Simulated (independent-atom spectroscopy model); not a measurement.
Model calculation of the refractive index n = 1 − δ + i β from Henke atomic scattering factors, independent atoms; the tables cover 30 eV to 30 keV.

The intended calculation: Na₃Bi, density 3.72 g/cm³, photon energy 1253.6 eV.

Problem. The run returned δ = 3.026e-01 and β = 1.214e-01. What was wrong with the input?

Solution. The density was typed in kg/m³, 1000 times too large, and δ and β scale with it. The sound input gives δ = 3.026e-04 and β = 1.214e-04. The typed input was:

```yaml
formula: Na3Bi
density: 3720   # g/cm3
photon_energy: 1253.6   # eV
```
